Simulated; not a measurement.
# ZrPt: a sweep of one setting

```yaml
crystal:
  lattice:
    - [3.36011, 0.00000, 0.00000]
    - [0.00000, 3.36011, 0.00000]
    - [0.00000, 0.00000, 3.36011]
  atoms:
    - { symbol: Zr, position: [0.50000, 0.50000, 0.50000] }
    - { symbol: Pt, position: [0.00000, 0.00000, 0.00000] }
```

Atoms are numbered in the order listed.

Structure from Materials Project entry mp-11554 (possibly hypothetical), not relaxed further.

No spin–orbit coupling, which matters for the heavy atoms here.

All numbers below come from DFT, PBE, PAW with the program's default frozen-core files, scalar-relativistic.

Settings: a Γ-centred 10×10×10 k mesh, Fermi–Dirac smearing of 0.05 eV, cutoff 420 eV, no spin polarisation. One setting is then changed at a time.

| k mesh | free energy less the base's (meV/atom) | P (GPa) |
| --- | --- | --- |
| 10×10×10 (base) | 0.0 | -0.81 |
| 3×3×3 | ? | -2.20 |
| 5×5×5 | 34.8 | 0.28 |
| 8×8×8 | 2.3 | ? |
| 14×14×14 | 3.7 | -0.66 |

**Question.** Give the missing entry: row "3×3×3", column "free energy less the base's (meV/atom)".

**Answer.** 110.

**Question.** Give the missing entry: row "8×8×8", column "P (GPa)".

**Answer.** -0.54.

Timing: 5 timed runs behind this (inputs of 2 atoms) took 2.9 to 13 s of wall time each (median 3.8 s), on one thread of Arm Neoverse V1 or Arm Neoverse V2. Launch command: `dft run input.yaml --threads 1 --pin off --max-ram 2048MiB --backend cpu --events-out ev --progress --plain --runs-dir out`. The hosts were shared with other jobs. The program was a development build.
